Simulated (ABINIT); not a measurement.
Crystal: AlRh.

```
CELL_PARAMETERS angstrom
2.97732 0.00000 0.00000
0.00000 2.97732 0.00000
0.00000 0.00000 2.97732
ATOMIC_POSITIONS crystal
Rh 0.50000 0.50000 0.50000
Al 0.00000 0.00000 0.00000
```

The cell comes from a database or a generator and needn't be the stable form of this composition.

Base run:

* Program: ABINIT 10.8.3 (patched build)
* Functional: BLYP
* Potentials or basis: JTH PAW PBE v2.0
* Cutoff: 517 eV
* k mesh: 9 × 9 × 9
* Occupations: fermi-dirac, width 0.05 eV
* Spin: no spin polarisation

Its results: band gap on the k mesh none (metal or under the smearing width); pressure 11.9 GPa.

Q: The run is repeated on the same cell with these changes: functional from BLYP to r2SCAN. What comes out?

A: Band gap on the k mesh none (metal or under the smearing width); pressure 0.7 GPa.

Caveats: the PAW data sets were made with another functional, which shifts forces and pressure a little.

Wall-clock times with 2 atoms in the input: BLYP band structure, 24 s; r2SCAN band structure, 67 s. They ran on one thread of Arm Neoverse V1. Launch command: `abinit run.abi > log 2>&1`. Each time covers all that its run computed. The hosts were shared with other jobs.
